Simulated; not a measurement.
# CsFeF3 (Pm-3m): a run that goes wrong, beside a sound one

Two runs on CsFeF3: the first has a flaw, the second is sound.

All numbers are computed with an electronic-structure code; they aren't measurements. Logs are shortened: lines on timing, memory, paths and dates and some standing lists are left out, and cuts for length are marked.

## (1) Starting point

The structure is cubic, space group Pm-3m (No. 221). The conventional cell has a = 4.312 Å, b = 4.312 Å, c = 4.312 Å, α = 90.00°, β = 90.00°, γ = 90.00°. Cs (site symmetry m-3m) is surrounded by 12 F at 3.05 Å. Around Fe (site symmetry m-3m) lie 6 F at 2.16 Å. F (site symmetry 4/mmm) has 2 Fe at 2.16 Å as nearest neighbours.

The cell comes from a database or a generator and needn't be the stable form of this composition.

## (2) A run with an altered input

Input file input.yaml:

```yaml
crystal:
  lattice:
    - [4.31177, 0.0, 0.0]
    - [0.0, 4.31177, 0.0]
    - [0.0, 0.0, 4.31177]
  atoms:
    - { symbol: Cs, position: [0.0, 0.0, 0.0] }
    - { symbol: Fe, position: [0.5, 0.5, 0.5] }
    - { symbol: F, position: [0.5, 0.0, 0.5] }
    - { symbol: F, position: [0.5, 0.5, 0.0] }
    - { symbol: F, position: [0.0, 0.5, 0.5] }
hamiltonian:
  xc: pbe
  pseudopotentials: { kind: paw }
magnetization:
  spin_polarized: many
  initial_magnetization: 0.0
  spin_locking: { lock_magnetization: hard }
kpoints:
  mp_grid: { grid: [5, 5, 5] }
scf:
  occupations: { method: fermi_dirac, width: 0.05 }
  max_iter: 100
output:
  forces: true
  stress: true
  eigenvalues: true
```

Potentials or basis: built-in PAW.

Launch:

```
> dft run input.yaml --threads 2 --pin off --max-ram 5632MiB --backend cpu --events-out ev --progress --plain --runs-dir out
```

The log of the run:

```text
Error: YAML parse error: error: line 16 column 19: invalid boolean (strict mode expects true/false)
  --> <input>:16:19
   |
14 |   pseudopotentials: { kind: paw }
15 | magnetization:
16 |   spin_polarized: many
   |                   ^ invalid boolean (strict mode expects true/false)
17 |   initial_magnetization: 0.0
18 |   spin_locking: { lock_magnetization: hard }
   |
```

Run time: 0.02 s. Hardware: 2 threads of Arm Neoverse V1, shared host; peak memory 0.021 GiB.

The input was rejected before any iteration. What is wrong with the input: a value of the wrong type (magnetization.spin_polarized = many).

## (3) Single point, PBE, collinear spin, program default start

Changes to input.yaml since step 2:

```diff
@@ -15,3 +15,3 @@
 magnetization:
-  spin_polarized: many
+  spin_polarized: true
   initial_magnetization: 0.0
@@ -22,3 +22,3 @@
   occupations: { method: fermi_dirac, width: 0.05 }
-  max_iter: 100
+  lower_state_search: "off"
 output:
```

Potentials or basis: built-in PAW.

Launch:

```
> dft run input.yaml --threads 2 --pin off --max-ram 5632MiB --backend cpu --events-out ev --progress --plain --runs-dir out
```

Run time: 1.4 s. Hardware: 2 threads of Arm Neoverse V1, shared host; peak memory 0.34 GiB.

Results (log left out):

- Free energy: -12577.1425 eV
- Pressure: -5.2 GPa
- Net moment: 0.00 μB per cell
- Absolute moment: 0.00 μB per cell

Caveat: the pressure holds a Pulay correction of +0.5 GPa for the finite cutoff; the total moment is fixed, so each spin has its own Fermi level; the thresholds are loose for stress.
